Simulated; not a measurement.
# Varying the input for TiFe

The reference input for the program (plane-wave DFT with PAW):

```yaml
crystal:
  lattice:
    - [2.976, 0.0, 0.0]
    - [0.0, 2.976, 0.0]
    - [0.0, 0.0, 2.976]
  atoms:
    - { symbol: Ti, position: [0.5, 0.5, 0.5] }
    - { symbol: Fe, position: [0.0, 0.0, 0.0], spin: 4.0 }
basis:
  ecutwfc: 420
kpoints:
  mp_grid: { grid: [6, 6, 6] }
hamiltonian:
  xc: pbe
scf:
  occupations: { method: gaussian, width: 0.1 }
  lower_state_search: "off"
output:
  forces: true
  stress: true
  eigenvalues: true
  populations: true
magnetization:
  spin_polarized: true
```

Command:

```bash
dft run input.yaml --threads 1 --pin off --max-ram 1331MiB --backend cpu --events-out ev --progress --plain --runs-dir out
```

The run converges in 23 SCF iterations on 20 irreducible k-points: pressure -3.43 GPa, no gap, cell moment 0.04 μB. It warns that the starting moments were lost.

These settings were drawn at random to show what each does; none of the numbers is a converged property of the crystal. Each trial's input is given as a difference from the reference's; energies are extrapolated to zero smearing where there is one, and pressure is positive in compression.

Trial 1:

```diff
 crystal:
   atoms:
-    - { symbol: Fe, position: [0.0, 0.0, 0.0], spin: 4.0 }
+    - { symbol: Fe, position: [0.0, 0.0, 0.0], spin: 0.12 }
 basis:
-  ecutwfc: 420
+  ecutwfc: 500
 kpoints:
-  mp_grid: { grid: [6, 6, 6] }
+  mp_grid: { grid: [2, 2, 2] }
 hamiltonian:
-  xc: pbe
+  xc: r2scan
+  hubbard: { sites: [{ species: Ti, l: d, u: 8.7, j: 0.38 }] }
 scf:
+  max_iter: 100
```

The run converges in 24 SCF iterations on 4 irreducible k-points: pressure 14.98 GPa, no gap, cell moment 1.50 μB. It warns that the count of filled bands differs between k-points; that the state wasn't tested for a lower one. Under a U the state reached may not be the lowest.

Trial 2:

```diff
 crystal:
   atoms:
-    - { symbol: Fe, position: [0.0, 0.0, 0.0], spin: 4.0 }
+    - { symbol: Fe, position: [0.0, 0.0, 0.0], spin: 0.12 }
 basis:
-  ecutwfc: 420
+  ecutwfc: "48 Ry"
 kpoints:
-  mp_grid: { grid: [6, 6, 6] }
+  mp_grid: { grid: [2, 1, 4] }
```

The run converges in 21 SCF iterations on 6 irreducible k-points: energy 203 meV per atom below the reference, pressure -1.19 GPa, no gap, cell moment 0.00 μB. It warns that the count of filled bands differs between k-points; that the starting moments were lost; that the mesh lowers the symmetry.

Trial 3:

```diff
 crystal:
   atoms:
-    - { symbol: Fe, position: [0.0, 0.0, 0.0], spin: 4.0 }
+    - { symbol: Fe, position: [0.0, 0.0, 0.0], spin: 0.12 }
 basis:
-  ecutwfc: 420
+  ecutwfc: "8 Ha"
 scf:
+  convergence: { dr2_threshold: "1e-8 eV" }
```

The run converges in 20 SCF iterations on 20 irreducible k-points: energy 6.01 eV per atom above the reference, pressure 13.12 GPa (unreliable at so low a cutoff), no gap, cell moment 0.00 μB. It warns that the cutoff lies under the recommended one, 420 eV for these potentials; that the starting moments were lost; that the SCF threshold is loose for the stress.

Trial 4:

```diff
 crystal:
   atoms:
-    - { symbol: Fe, position: [0.0, 0.0, 0.0], spin: 4.0 }
+    - { symbol: Fe, position: [0.0, 0.0, 0.0], spin: 0.12 }
 hamiltonian:
+  dispersion: none
 scf:
-  occupations: { method: gaussian, width: 0.1 }
+  occupations: { method: tetrahedron_uncorrected }
```

The run converges in 19 SCF iterations on 20 irreducible k-points: pressure -3.25 GPa, no gap, cell moment 0.00 μB. It warns that the printed bands weren't solved further after the SCF; that the starting moments were lost.

Trial 5:

```diff
 crystal:
   atoms:
-    - { symbol: Fe, position: [0.0, 0.0, 0.0], spin: 4.0 }
+    - { symbol: Fe, position: [0.0, 0.0, 0.0], spin: 0.12 }
 basis:
-  ecutwfc: 420
+  ecutwfc: 460
 kpoints:
-  mp_grid: { grid: [6, 6, 6] }
+  mp_grid: { grid: [4, 4, 4] }
 scf:
+  n_extra_bands: 8
+  max_iter: 300
```

The run converges in 17 SCF iterations on 10 irreducible k-points: energy 3.20 meV per atom above the reference, pressure -4.00 GPa, no gap, cell moment 0.09 μB.

Trial 6:

```diff
 crystal:
   atoms:
-    - { symbol: Fe, position: [0.0, 0.0, 0.0], spin: 4.0 }
+    - { symbol: Fe, position: [0.0, 0.0, 0.0], spin: 0.12 }
 hamiltonian:
-  xc: pbe
+  xc: lda
```

The run converges in 31 SCF iterations on 20 irreducible k-points: pressure -16.72 GPa, no gap, cell moment 0.05 μB.

Wall time of the runs with 2 atoms in the input: PBE single point (5 runs), 5.7 to 8.8 s each; r2SCAN+U single point, 14 s; LDA single point, 16 s. They ran on one thread (processor not recorded). Each time covers all that its run computed. The program was a development build.
